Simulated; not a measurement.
**Compressing NaCrO₂: a fit and a missing row**

NaCrO₂, R-3m, a = 3.036 Å, c = 16.036 Å. The structure is a Materials Project entry; whether it is the stable form wasn't checked. The program: PBE+U, PAW, 420 eV, Γ-centred 9×9×9 mesh on 4 atoms, Gaussian smearing 0.02 eV; U_eff Cr 3.70 eV; collinear spin, largest moment 2.5 μB. Shape and atoms are relaxed at each volume; pressure is positive in compression.

| V (Å³/atom) | P (GPa) |
| --- | --- |
| 9.387 | ? |
| 9.707 | 13.77 |
| 10.027 | 8.42 |
| 10.347 | 3.88 |
| 10.667 | 0.03 |
| 10.987 | -3.21 |
| 11.307 | -5.97 |
| 11.734 | -9.01 |

Task: Take V0 = 10.667 Å³/atom, count pressures from its P0 = 0.03 GPa, fit the third-order Birch–Murnaghan form to the other rows, and predict the missing pressure.

Result: With the Eulerian strain f = ½[(V0/V)^(2/3) − 1] and y = (P − P0)/[3f(1 + 2f)^(5/2)], the form is the line y = B0 + 1.5 B0 (B0′ − 4) f. Rows (f, y): 0.03245, 120.6; 0.02106, 119.8; 0.01026, 118.9; -0.00976, 116.2; -0.01905, 115.7; -0.03079, 114.7. Means f = 0.0006950, y = 117.65; Σ(Δf)² = 0.003005, ΣΔfΔy = 0.2960; the slope is their ratio. y = 117.6 + 98.49 f GPa, so B0 = 117.6 GPa and B0′ = 4 + 2 × (98.49)/(3 × 117.6) = 4.56. At V = 9.387, f = 0.04448, y = 121.98 and P = 20.17 GPa. The run gave 20.11 GPa, so the fit is 0.06 GPa too high, a small miss on the scale of the series.

The state reached may not be the lowest one. The cell holds one magnetic atom, so it can only be ferromagnetic; an antiferromagnetic order may lie lower.

Cost: 8 runs of about 8.7 core-minutes in all, on Arm Neoverse V1 (shared hosts).